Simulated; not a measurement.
# Stress against strain in LaMg$_{3}$

```xyz
4
Lattice="0.0000 3.7465 3.7465 3.7465 0.0000 3.7465 3.7465 3.7465 0.0000" Properties=species:S:1:pos:R:3 pbc="T T T"
La    0.0000    0.0000    0.0000
Mg    3.7465    3.7465    3.7465
Mg    1.8733    1.8733    1.8733
Mg    5.6197    5.6197    5.6197
```

Atoms are numbered in the order listed.

Conventional cell: a = 7.493 Å, b = 7.493 Å, c = 7.493 Å, α = 90.00°, β = 90.00°, γ = 90.00°. La (atom 1) is surrounded by 8 Mg at 3.24 Å. Mg (atom 2) is surrounded by 8 Mg at 3.24 Å. Mg (atom 3) is surrounded by 4 La at 3.24 Å and 4 Mg at 3.24 Å.

The cell is COD entry 1522791, as deposited and not checked against the literature; nothing was relaxed. It is an old determination, and later ones may differ.

No spin–orbit coupling, which matters for the heavy atoms here.

The calculation used DFT, LDA, all-electron LAPW, scalar-relativistic.

Numerical set-up: a Γ-centred 9×9×9 k mesh, Fermi–Dirac smearing of 0.03 eV, basis error target 0.5 meV/atom, no spin polarisation.

The strain is applied along the Cartesian axes of the cell as listed (γ is the engineering shear, twice εxy = εyz = εzx). Fractional coordinates are held (clamped ions).

σ is the change of stress from the unstrained cell, whose pressure is -2.36 GPa (positive in compression); in σ tension is positive, so slopes are stress–strain coefficients at that pressure. In a metal the k mesh adds noise.

Only quantities that a quadratic follows smoothly over the whole series are listed; rougher ones are left out.

```tsv
γ	σxy (GPa)
-0.0200	-0.86
0.0000	0.00
0.0100	0.40
0.0200	0.78
```

Q: Fit the series and read off the stiffness at zero strain.

A: Least-squares fits y = p0 + p1 x + p2 x² to the rows give σxy (GPa): p1 = 41, p2 = -100. So C44 (clamped ions) = 41 GPa.

Q: One run, at γ = -0.0100, is withheld. Predict its row.

A: The fits give -0.42; the run gave -0.42.

Run times: 5 timed runs behind this (inputs of 4 atoms) took 54 to 56 s of wall time each (median 54 s), on one thread of Arm Neoverse V1. Launch command: `dft run input.yaml --threads 1 --pin off --max-ram 4096MiB --backend cpu --events-out ev --progress --plain --runs-dir out`. The hosts were shared, so the times are rough. The program was a development build.
